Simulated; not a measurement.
The system is NiTe2 (Melonite).

```
Te Ni
1.0
     3.86100    0.00000    0.00000
    -1.93050    3.34372    0.00000
     0.00000    0.00000    5.29700
Te Ni
2 1
Direct
  0.66667 0.33333 0.75000
  0.33333 0.66667 0.25000
  0.00000 0.00000 0.00000
```

Base run:

| Property | Result |
| --- | --- |
| Program | unnamed code |
| Functional | PBEsol |
| Potentials or basis | built-in PAW |
| Cutoff | 420 eV (not typed: the program's choice for these potentials) |
| k mesh | 8 × 8 × 5 |
| Occupations | fermi-dirac, width 0.05 eV |
| Spin | collinear spin, ferromagnetic start |
| Starting moments | [0.0, 0.0, 1.0] μB |
| Hubbard terms | Ni d U = 6 eV |

Its results: band gap on the k mesh none (metal or under the smearing width); pressure -2.9 GPa; net moment 0.33 μB per cell; largest force 0.180 eV/Å.

The run is repeated on the same cell with these changes: hubbard terms from Ni d U = 6 eV to Ni d U = 1 eV. What comes out?

Band gap on the k mesh none (metal or under the smearing width); pressure -3.2 GPa; net moment 0.00 μB per cell; largest force 0.221 eV/Å.

Caveats: the magnetic or orbital state may not be the lowest; spin-orbit coupling is left out, which moves the levels of the heavy elements; the PAW data sets come from PBE, with cores solved anew for the run's functional, which leaves a small shift of forces and pressure; the U is typed as a test and isn't derived for this compound; the starting moments weren't kept (some runs).

Of two timed runs behind this (PBEsol+U band structure; inputs of 3 atoms), the shorter took 21 s of wall time and the longer 31 s, on 2 threads of Intel Xeon Platinum 8259CL (Skylake/Cascade Lake). Launch command: `dft run input.yaml --threads 2 --pin off --max-ram 5632MiB --backend cpu --events-out ev --progress --plain --runs-dir out`. The hosts were shared, and the program was a development build.
